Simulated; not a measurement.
## N: input, output and frames of a trajectory

These are results of DFT PBE+D3(BJ), scalar-relativistic, plane waves, PAW, not measurements. Cutoff 420 eV, shifted (0.5, 0.5, 0.5 steps) 2×2×2 k-points, Fermi–Dirac smearing of 0.039 eV. The mesh is coarse. No spin polarisation.

16 atoms, starting at 1.01 times the perfect crystal's volume (space group P4_2/mnm, the cell as given, not relaxed at this level); Langevin thermostat at 450 K (friction 0.005 fs⁻¹), fixed cell; 38 steps of 2 fs. The run is short and not equilibrated.

The run was cut off at its time limit.

Command:
```bash
dft run input.yaml --threads 4 --pin off --max-ram 5120MiB --backend cpu --events-out ev --progress --plain --runs-dir out
```

Input:
```yaml
crystal:
  lattice:
    - [4.0976303819, 4.0976303819, -5.3636738896]
    - [-4.0976303819, 4.0976303819, 5.3636738896]
    - [4.0976303819, -4.0976303819, 5.3636738896]
  atoms:
    - { symbol: "N", position: [0.9042752, 0.4521376, 0.4521376] }
    - { symbol: "N", position: [0.9042752, 0.9521376, 0.9521376] }
    - { symbol: "N", position: [0.4042752, 0.9521376, 0.4521376] }
    - { symbol: "N", position: [0.4042752, 0.4521376, 0.9521376] }
    - { symbol: "N", position: [0.5, 0.4521376, 0.5478624] }
    - { symbol: "N", position: [0.5, 0.9521376, 0.0478624] }
    - { symbol: "N", position: [0.0, 0.9521376, 0.5478624] }
    - { symbol: "N", position: [0.0, 0.4521376, 0.0478624] }
    - { symbol: "N", position: [0.0957248, 0.0478624, 0.0478624] }
    - { symbol: "N", position: [0.0957248, 0.5478624, 0.5478624] }
    - { symbol: "N", position: [0.5957248, 0.5478624, 0.0478624] }
    - { symbol: "N", position: [0.5957248, 0.0478624, 0.5478624] }
    - { symbol: "N", position: [0.5, 0.5478624, 0.4521376] }
    - { symbol: "N", position: [0.5, 0.0478624, 0.9521376] }
    - { symbol: "N", position: [0.0, 0.0478624, 0.4521376] }
    - { symbol: "N", position: [0.0, 0.5478624, 0.9521376] }
basis:
  ecutwfc: 420
kpoints:
  mp_grid: { grid: [2, 2, 2], shift: [0.5, 0.5, 0.5] }
hamiltonian:
  xc: pbe
  dispersion: d3bj
scf:
  occupations: { method: fermi_dirac, width: 0.0388 }
  lower_state_search: "off"
  convergence: { dr2_threshold: 1.0e-07 }
output:
  forces: true
  stress: true
md:
  timestep: 2.0
  n_steps: 38
  ensemble: nvt_langevin
  temperature: 450.0
  initial_velocities: maxwell_boltzmann
  seed: 563
  friction: 0.005
```

Output (its end):
```
...
Step cancelled. What follows is not a result of the run: it is the report of the last solve that finished, which converged after 7 SCF iterations.
Free energy (F): -6144.838045 eV
Harris-Foulkes:  -6144.838045 eV  (|F-HF|=6.49e-10)
Internal energy: -6144.838045 eV  (E = F + TS)
E sigma→0 (E₀):  -6144.838045 eV
Fermi energy:    -1.741752 eV
--- Per-component energies (eV) ---
  E_band       = -842.588250
  E_kinetic    = 2005.212793
  E_local      = -6027.314403  (includes V_loc(G=0)·N_el)
  E_nonlocal   = 767.287311
  E_hartree    = 1942.875455
  E_xc         = -921.715401
  E_vxc        = -1165.824921  (∫ρ·V_xc dr)
  E_paw        = -2036.800248  (= ΣΔE_a)
  E_vpaw       = -307.701140  (= ΣTr[D̂ρ^β])
  E_aug_tail   = 0.001382  (compensation charges beyond the density's cutoff)
  E_ewald      = -1873.506186
  E_disp       = -0.878748  (pairwise vdW)
  E_smearing   = -0.000000  (= −TS)
  E_closure    = 0.000000  (closes the sum)
  Σ components = -6144.838045   (vs F -6144.838045, Δ=0.00e0)
--- Forces (eV/Å), atoms counted from 1 ---
  atom   1  N     -1.26309044    -1.66648451    -0.01314037
  atom   2  N      1.81047223     0.54627030    -0.98188510
  atom   3  N      1.03389443     0.52004007    -0.54599768
  atom   4  N     -0.87200177    -0.73286919     0.28215844
  atom   5  N      0.01475405     0.06169221     0.08859644
  atom   6  N     -0.57474051     1.52170538     0.49714111
  atom   7  N      0.06373106     0.13981143    -0.00415089
  atom   8  N     -1.37098800     1.83727049    -0.55821143
  atom   9  N     -1.85370974    -0.44656909     0.99685668
  atom  10  N      1.19008093     1.71684630    -0.05125999
  atom  11  N      0.86494135     0.57228002    -0.26562935
  atom  12  N     -0.92007257    -0.63442575     0.39366490
  atom  13  N     -0.12955996     0.00398535     0.05680661
  atom  14  N      0.52760867    -1.47303533    -0.34439473
  atom  15  N     -0.05077655    -0.15150651     0.07578333
  atom  16  N      1.52947322    -1.81501134     0.37364972
  max |Σ_I F_I| component: 1.64e-5 eV/Å
--- Stress (GPa, compression-positive) ---
       -0.736953       1.063760       0.109054
        1.063755      -0.234631       0.188094
        0.109052       0.188093       0.048260
  P = ⅓ Tr σ = -0.3078 GPa (-3.078 kbar)
End of that report.
Error: SIGTERM received: cancelled by the caller after 27 completed MD steps
```

Frames along the run (Å, eV/Å; dE is the potential energy from the first frame):

```xyz
16
Lattice="4.098 4.098 -5.364 -4.098 4.098 5.364 4.098 -4.098 5.364" Properties=species:S:1:pos:R:3:forces:R:3 pbc="T T T" time_fs=0.00 dE_eV=0.0000 T_K=422
N     3.705    3.705    0.000    0.752    0.752    0.000
N     3.705    3.705    5.364    0.752    0.752    0.000
N    -0.392    3.705    5.364    0.752    0.752    0.000
N     3.705   -0.392    5.364    0.752    0.752    0.000
N     2.441    1.657    2.682   -0.752    0.752    0.000
N    -1.657    5.754    2.682   -0.753    0.753    0.000
N    -1.657    1.657    8.046   -0.752    0.752    0.000
N    -1.657    1.657    2.682   -0.752    0.752    0.000
N     0.392    0.392    0.000   -0.752   -0.752    0.000
N     0.392    0.392    5.364   -0.752   -0.753    0.000
N     0.392    4.490    0.000   -0.752   -0.752    0.000
N     4.490    0.392    0.000   -0.752   -0.752    0.000
N     1.657    2.441    2.682    0.752   -0.752    0.000
N     5.754   -1.657    2.682    0.752   -0.752    0.000
N     1.657   -1.657    2.682    0.752   -0.752    0.000
N     1.657   -1.657    8.046    0.752   -0.752    0.000
16
Lattice="4.098 4.098 -5.364 -4.098 4.098 5.364 4.098 -4.098 5.364" Properties=species:S:1:pos:R:3:forces:R:3 pbc="T T T" time_fs=4.00 dE_eV=0.2120 T_K=340
N     3.729    3.694    0.006   -0.131   -0.128   -0.002
N     3.711    3.723    5.399   -1.541   -1.442    0.094
N    -0.379    3.735    5.393   -1.421   -1.418    0.039
N     3.699   -0.379    5.375    0.855    0.835   -0.034
N     2.426    1.653    2.652    0.280   -0.289   -0.001
N    -1.669    5.736    2.661    2.132   -2.291   -0.034
N    -1.692    1.654    8.027    2.597   -2.803   -0.016
N    -1.714    1.665    2.714    4.713   -4.816    0.130
N     0.407    0.367   -0.015    1.534    1.448   -0.098
N     0.398    0.386    5.362    0.126    0.134   -0.003
N     0.391    4.499   -0.018   -0.854   -0.844    0.033
N     4.492    0.403    0.005    1.425    1.410   -0.047
N     1.673    2.453    2.670   -0.287    0.289    0.010
N     5.791   -1.666    2.675   -2.136    2.292    0.042
N     1.676   -1.651    2.669   -2.592    2.802    0.022
N     1.643   -1.673    8.057   -4.700    4.820   -0.134
16
Lattice="4.098 4.098 -5.364 -4.098 4.098 5.364 4.098 -4.098 5.364" Properties=species:S:1:pos:R:3:forces:R:3 pbc="T T T" time_fs=8.00 dE_eV=0.0285 T_K=445
N     3.747    3.685    0.010   -0.423   -0.431    0.004
N     3.699    3.726    5.435    0.749    0.648   -0.102
N    -0.380    3.752    5.423    0.332    0.309   -0.031
N     3.698   -0.358    5.386   -1.046   -1.036    0.078
N     2.412    1.652    2.620    1.072   -1.189   -0.038
N    -1.663    5.696    2.640   -0.319    0.396    0.023
N    -1.703    1.628    8.009   -0.861    1.052    0.012
N    -1.739    1.639    2.746   -1.737    1.870   -0.102
N     0.434    0.354   -0.032   -0.763   -0.634    0.094
N     0.406    0.382    5.357    0.413    0.444   -0.014
N     0.383    4.499   -0.040    1.048    1.018   -0.078
N     4.503    0.430    0.006   -0.323   -0.325    0.015
N     1.687    2.466    2.655   -1.086    1.189    0.056
N     5.814   -1.659    2.673    0.312   -0.395   -0.009
N     1.676   -1.621    2.651    0.869   -1.053    0.001
N     1.588   -1.645    8.068    1.762   -1.863    0.094
16
Lattice="4.098 4.098 -5.364 -4.098 4.098 5.364 4.098 -4.098 5.364" Properties=species:S:1:pos:R:3:forces:R:3 pbc="T T T" time_fs=12.00 dE_eV=0.1263 T_K=403
N     3.766    3.674    0.013    0.312    0.356   -0.018
N     3.698    3.732    5.466    1.339    1.089   -0.252
N    -0.381    3.773    5.457    1.094    1.041   -0.132
N     3.689   -0.348    5.399   -0.447   -0.456    0.047
N     2.404    1.638    2.584   -0.610    0.750    0.070
N    -1.659    5.658    2.617   -1.498    1.924    0.129
N    -1.719    1.611    7.990   -1.804    2.363    0.019
N    -1.784    1.631    2.777   -2.558    2.837   -0.214
N     0.455    0.333   -0.051   -1.360   -1.068    0.241
N     0.420    0.386    5.353   -0.327   -0.336    0.002
N     0.382    4.503   -0.064    0.449    0.430   -0.047
N     4.509    0.452    0.007   -1.076   -1.067    0.106
N     1.692    2.486    2.639    0.589   -0.749   -0.041
N     5.842   -1.660    2.671    1.487   -1.920   -0.108
N     1.687   -1.600    2.631    1.815   -2.367    0.000
N     1.549   -1.634    8.081    2.596   -2.829    0.199
16
Lattice="4.098 4.098 -5.364 -4.098 4.098 5.364 4.098 -4.098 5.364" Properties=species:S:1:pos:R:3:forces:R:3 pbc="T T T" time_fs=16.00 dE_eV=0.1042 T_K=425
N     3.788    3.674    0.013   -0.179   -0.174   -0.005
N     3.709    3.747    5.494   -1.180   -0.906    0.255
N    -0.377    3.807    5.493   -1.041   -1.038    0.143
N     3.675   -0.348    5.414    1.248    1.128   -0.230
N     2.390    1.633    2.545   -0.920    1.187    0.127
N    -1.671    5.640    2.599    0.887   -1.162   -0.070
N    -1.751    1.612    7.974    1.263   -1.684    0.004
N    -1.850    1.645    2.811    2.785   -3.044    0.304
N     0.465    0.300   -0.064    1.152    0.933   -0.270
N     0.430    0.390    5.353    0.160    0.197   -0.016
N     0.384    4.505   -0.091   -1.248   -1.162    0.232
N     4.506    0.458    0.006    1.068    1.004   -0.179
N     1.697    2.501    2.619    0.893   -1.185   -0.088
N     5.880   -1.676    2.665   -0.900    1.168    0.097
N     1.712   -1.603    2.612   -1.251    1.680    0.021
N     1.534   -1.653    8.092   -2.736    3.057   -0.327
16
Lattice="4.098 4.098 -5.364 -4.098 4.098 5.364 4.098 -4.098 5.364" Properties=species:S:1:pos:R:3:forces:R:3 pbc="T T T" time_fs=20.00 dE_eV=0.0301 T_K=445
N     3.805    3.672    0.007   -0.037   -0.015   -0.010
N     3.710    3.753    5.524   -1.262   -0.906    0.337
N    -0.383    3.832    5.532   -0.427   -0.455    0.066
N     3.669   -0.337    5.432    0.221    0.153   -0.067
N     2.366    1.632    2.506    0.523   -0.648   -0.033
N    -1.675    5.608    2.583    0.422   -0.564   -0.030
N    -1.767    1.594    7.953    0.424   -0.552    0.005
N    -1.893    1.626    2.850    0.748   -0.766    0.087
N     0.479    0.272   -0.083    1.228    0.939   -0.355
N     0.437    0.398    5.353    0.014    0.042   -0.016
N     0.375    4.495   -0.115   -0.225   -0.196    0.074
N     4.510    0.471    0.000    0.465    0.413   -0.113
N     1.708    2.504    2.598   -0.557    0.654    0.084
N     5.909   -1.680    2.663   -0.438    0.571    0.064
N     1.725   -1.588    2.597   -0.411    0.546    0.028
N     1.493   -1.647    8.100   -0.687    0.784   -0.121
16
Lattice="4.098 4.098 -5.364 -4.098 4.098 5.364 4.098 -4.098 5.364" Properties=species:S:1:pos:R:3:forces:R:3 pbc="T T T" time_fs=24.00 dE_eV=0.2279 T_K=370
N     3.821    3.668   -0.004    0.005    0.035   -0.010
N     3.696    3.750    5.554    2.289    1.520   -0.763
N    -0.390    3.847    5.569    1.521    1.291   -0.427
N     3.661   -0.323    5.450   -0.737   -0.708    0.180
N     2.347    1.621    2.469    0.642   -0.842   -0.058
N    -1.674    5.569    2.563   -1.571    2.596    0.280
N    -1.779    1.572    7.927   -1.506    2.585    0.058
N    -1.930    1.602    2.890   -2.568    3.204   -0.564
N     0.501    0.254   -0.102   -2.329   -1.478    0.740
N     0.443    0.405    5.350   -0.031   -0.006   -0.020
N     0.367    4.484   -0.135    0.730    0.653   -0.168
N     4.524    0.481   -0.007   -1.472   -1.339    0.366
N     1.714    2.508    2.574   -0.683    0.854    0.119
N     5.929   -1.674    2.656    1.552   -2.589   -0.235
N     1.735   -1.564    2.581    1.518   -2.597   -0.016
N     1.447   -1.631    8.108    2.641   -3.180    0.515
16
Lattice="4.098 4.098 -5.364 -4.098 4.098 5.364 4.098 -4.098 5.364" Properties=species:S:1:pos:R:3:forces:R:3 pbc="T T T" time_fs=30.00 dE_eV=0.2283 T_K=338
N     3.853    3.657   -0.020    0.045    0.087   -0.011
N     3.706    3.765    5.584   -1.283   -0.780    0.462
N    -0.381    3.887    5.611   -1.090   -1.018    0.313
N     3.643   -0.312    5.487    1.372    1.078   -0.502
N     2.323    1.593    2.414   -0.898    1.447    0.249
N    -1.689    5.554    2.526    1.429   -2.476   -0.276
N    -1.823    1.572    7.888    1.481   -2.652   -0.105
N    -2.014    1.615    2.941    3.068   -3.599    0.717
N     0.497    0.203   -0.115    1.240    0.830   -0.489
N     0.452    0.413    5.349   -0.078   -0.055   -0.023
N     0.371    4.479   -0.161   -1.389   -1.153    0.523
N     4.525    0.475   -0.013    1.153    0.959   -0.390
N     1.716    2.519    2.540    0.849   -1.424   -0.169
N     5.982   -1.702    2.646   -1.455    2.485    0.339
N     1.769   -1.570    2.565   -1.470    2.636    0.154
N     1.415   -1.663    8.133   -2.976    3.635   -0.793
16
Lattice="4.098 4.098 -5.364 -4.098 4.098 5.364 4.098 -4.098 5.364" Properties=species:S:1:pos:R:3:forces:R:3 pbc="T T T" time_fs=34.00 dE_eV=0.0968 T_K=387
N     3.871    3.642   -0.025    0.720    0.944    0.002
N     3.698    3.770    5.610   -0.560   -0.318    0.206
N    -0.383    3.900    5.632   -0.059   -0.156   -0.021
N     3.642   -0.298    5.504   -0.399   -0.407    0.111
N     2.302    1.589    2.377    0.243   -0.295    0.013
N    -1.691    5.529    2.503    0.334   -0.556   -0.033
N    -1.849    1.548    7.864    0.347   -0.568   -0.030
N    -2.035    1.599    2.978    0.178   -0.038   -0.034
N     0.504    0.173   -0.124    0.516    0.375   -0.235
N     0.463    0.414    5.350   -0.757   -0.908   -0.039
N     0.365    4.461   -0.168    0.379    0.318   -0.087
N     4.536    0.477   -0.017    0.131    0.088   -0.066
N     1.721    2.511    2.516   -0.298    0.323    0.077
N     6.004   -1.701    2.647   -0.365    0.566    0.111
N     1.783   -1.557    2.563   -0.335    0.552    0.084
N     1.376   -1.662    8.147   -0.074    0.080   -0.059
16
Lattice="4.098 4.098 -5.364 -4.098 4.098 5.364 4.098 -4.098 5.364" Properties=species:S:1:pos:R:3:forces:R:3 pbc="T T T" time_fs=38.00 dE_eV=0.3298 T_K=273
N     3.893    3.634   -0.027   -0.374   -0.442   -0.017
N     3.677    3.773    5.637    2.244    1.116   -1.010
N    -0.387    3.913    5.652    1.149    0.787   -0.467
N     3.635   -0.283    5.521   -1.934   -1.582    0.719
N     2.284    1.584    2.340    0.738   -1.131   -0.124
N    -1.693    5.495    2.479   -1.404    2.986    0.577
N    -1.878    1.520    7.841   -1.164    3.048    0.261
N    -2.052    1.581    3.008   -2.411    3.109   -0.816
N     0.514    0.143   -0.137   -2.288   -1.051    0.980
N     0.468    0.404    5.349    0.332    0.483   -0.024
N     0.358    4.445   -0.168    1.913    1.478   -0.698
N     4.550    0.478   -0.019   -1.069   -0.863    0.369
N     1.727    2.511    2.493   -0.803    1.163    0.226
N     6.017   -1.697    2.652    1.367   -2.972   -0.482
N     1.793   -1.538    2.565    1.180   -3.063   -0.203
N     1.337   -1.657    8.159    2.525   -3.065    0.709
16
Lattice="4.098 4.098 -5.364 -4.098 4.098 5.364 4.098 -4.098 5.364" Properties=species:S:1:pos:R:3:forces:R:3 pbc="T T T" time_fs=42.00 dE_eV=0.1714 T_K=314
N     3.912    3.624   -0.027   -0.698   -0.877   -0.024
N     3.674    3.789    5.651   -0.071   -0.039    0.012
N    -0.381    3.933    5.669   -0.202   -0.295    0.026
N     3.614   -0.278    5.538    0.630    0.353   -0.312
N     2.274    1.565    2.304   -0.563    1.104    0.267
N    -1.708    5.488    2.460    0.228   -0.409   -0.008
N    -1.918    1.526    7.827    0.609   -1.462   -0.145
N    -2.091    1.598    3.026    1.355   -1.421    0.312
N     0.504    0.104   -0.140    0.028    0.107   -0.037
N     0.476    0.397    5.347    0.648    0.922   -0.021
N     0.363    4.442   -0.175   -0.651   -0.471    0.335
N     4.552    0.472   -0.018    0.291    0.207   -0.137
N     1.735    2.520    2.477    0.488   -1.065   -0.152
N     6.038   -1.723    2.652   -0.269    0.431    0.116
N     1.818   -1.547    2.561   -0.593    1.450    0.204
N     1.323   -1.679    8.178   -1.229    1.466   -0.436
16
Lattice="4.098 4.098 -5.364 -4.098 4.098 5.364 4.098 -4.098 5.364" Properties=species:S:1:pos:R:3:forces:R:3 pbc="T T T" time_fs=46.00 dE_eV=0.3187 T_K=243
N     3.924    3.606   -0.025    0.913    1.271   -0.006
N     3.672    3.801    5.659   -2.329   -0.924    1.102
N    -0.374    3.949    5.686   -1.336   -1.152    0.492
N     3.602   -0.274    5.547    0.989    0.578   -0.469
N     2.262    1.551    2.272   -0.540    1.132    0.294
N    -1.719    5.476    2.437    1.238   -2.740   -0.520
N    -1.947    1.520    7.817    0.866   -2.533   -0.262
N    -2.122    1.606    3.046    2.487   -2.758    0.663
N     0.495    0.065   -0.147    2.286    0.999   -1.118
N     0.493    0.400    5.346   -0.972   -1.221   -0.046
N     0.361    4.434   -0.174   -1.006   -0.711    0.491
N     4.554    0.468   -0.020    1.434    1.051   -0.616
N     1.752    2.518    2.463    0.453   -1.084   -0.166
N     6.052   -1.747    2.651   -1.281    2.772    0.642
N     1.837   -1.546    2.557   -0.851    2.521    0.323
N     1.298   -1.682    8.196   -2.352    2.798   -0.806
16
Lattice="4.098 4.098 -5.364 -4.098 4.098 5.364 4.098 -4.098 5.364" Properties=species:S:1:pos:R:3:forces:R:3 pbc="T T T" time_fs=50.00 dE_eV=0.3382 T_K=240
N     3.942    3.600   -0.021    0.192    0.309   -0.016
N     3.652    3.803    5.678    1.487    0.512   -0.768
N    -0.377    3.955    5.708    0.389    0.104   -0.238
N     3.598   -0.266    5.547   -0.903   -0.761    0.306
N     2.250    1.541    2.245    0.351   -0.601   -0.054
N    -1.720    5.442    2.411   -0.950    2.344    0.660
N    -1.970    1.488    7.807   -0.685    3.029    0.286
N    -2.128    1.589    3.068   -2.365    3.014   -0.862
N     0.505    0.034   -0.165   -1.531   -0.424    0.764
N     0.502    0.389    5.344   -0.258   -0.258   -0.042
N     0.353    4.419   -0.168    0.894    0.612   -0.291
N     4.566    0.463   -0.028   -0.281   -0.211    0.099
N     1.772    2.506    2.449   -0.452    0.659    0.190
N     6.051   -1.745    2.654    0.903   -2.303   -0.518
N     1.849   -1.524    2.550    0.699   -3.044   -0.217
N     1.253   -1.660    8.207    2.511   -2.982    0.702
16
Lattice="4.098 4.098 -5.364 -4.098 4.098 5.364 4.098 -4.098 5.364" Properties=species:S:1:pos:R:3:forces:R:3 pbc="T T T" time_fs=54.00 dE_eV=0.2918 T_K=293
N     3.963    3.599   -0.018   -1.263   -1.666   -0.013
N     3.647    3.809    5.689    1.810    0.546   -0.982
N    -0.373    3.956    5.722    1.034    0.520   -0.546
N     3.593   -0.266    5.546   -0.872   -0.733    0.282
N     2.246    1.525    2.216    0.015    0.062    0.089
N    -1.737    5.429    2.391   -0.575    1.522    0.497
N    -2.002    1.487    7.804    0.064    0.140   -0.004
N    -2.160    1.597    3.083   -1.371    1.837   -0.558
N     0.501    0.000   -0.184   -1.854   -0.447    0.997
N     0.511    0.377    5.343    1.190    1.717   -0.051
N     0.357    4.409   -0.165    0.865    0.572   -0.266
N     4.581    0.448   -0.033   -0.920   -0.634    0.394
N     1.791    2.503    2.439   -0.130    0.004    0.057
N     6.056   -1.762    2.652    0.528   -1.473   -0.344
N     1.869   -1.537    2.542   -0.051   -0.152    0.076
N     1.229   -1.663    8.225    1.529   -1.815    0.374
```

Cost: of two timed runs behind this (inputs of 16 atoms; 1 unconverged or failed), the shorter lasted 2.2 s of wall time and the longer 2.2 min, on 4 threads (processor not recorded). The program was a development build.
